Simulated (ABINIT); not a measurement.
Here is an ABINIT 10.8.3 (patched build) calculation.

File run.abi:

```
# Pseudopotentials
pp_dirpath "./"
pseudos "Y.upf, S.upf"

# Structure
acell 3*1.0
rprim
     0.0000000000     5.1847470818     5.1847470818
     5.1847470818     0.0000000000     5.1847470818
     5.1847470818     5.1847470818     0.0000000000
ntypat 2
znucl 39 16
natom 2
typat 1 2
xcart
     2.7436500000     2.7436500000     2.7436500000
     0.0000000000     0.0000000000     0.0000000000 Angstrom

# Plane-wave basis
ecut 30.0

# k points
kptopt 1
ngkpt 6 6 6
nshiftk 1
shiftk 0.0 0.0 0.0

# Exchange and correlation
ixc -116133

# Bands and occupations
nband 13
occopt 3
tsmear 0.05 eV

# SCF cycle
nstep 100
tolvrs 1.0e-10

# Output
iomode 3
prtwf 0
prtden 0
prteig 0
prtebands 0
enunit 1
prtvol 2
```

Potentials or basis: PseudoDojo NC SR PBEsol v0.4.1 standard.

Run with:

```console
$ abinit run.abi > log 2>&1
```

What does it give for the band gap on the k mesh?

None (metal or under the smearing width).

Estimate the pressure.

-2.1 GPa.

Caveat: the cutoff is short for stress, so the pressure is rough.

Run time: a run of the PBEsol single point behind this (2 atoms in its input) took 14 s of wall time on one thread of Arm Neoverse V1. The host was shared with other jobs, which can slow a run.
